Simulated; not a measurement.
Crystal: Au.

```xyz
2
Lattice="2.9000 0.0000 0.0000 -1.4500 2.5115 0.0000 0.0000 0.0000 4.8800" Properties=species:S:1:pos:R:3 pbc="T T T"
Au    1.4500    0.8372    1.2200
Au    0.0000    1.6743    3.6600
```

This isn't the form of Au at room conditions, which is fcc.

Program: an electronic-structure code. Alike in all runs: task band structure; potentials or basis all-electron LAPW, scalar-relativistic; no spin polarisation; cell as given; k mesh 11 × 11 × 6; cutoff (eV) 245; smearing fermi-dirac 0.05 eV; basis error allowed 0.001 eV/atom.

Task: Order these runs on this cell by their pressure, lowest first.
A. level PBEsol
B. level r2SCAN
C. level LDA

Result: C (-10.8 GPa), A (-6.5 GPa), B (-1.7 GPa).

Timing: 3 timed runs behind this (inputs of 2 atoms) needed 42 to 53 s of wall time each, on one thread of Arm Neoverse V1. The hosts were shared, so the times are rough. The program was a development build.
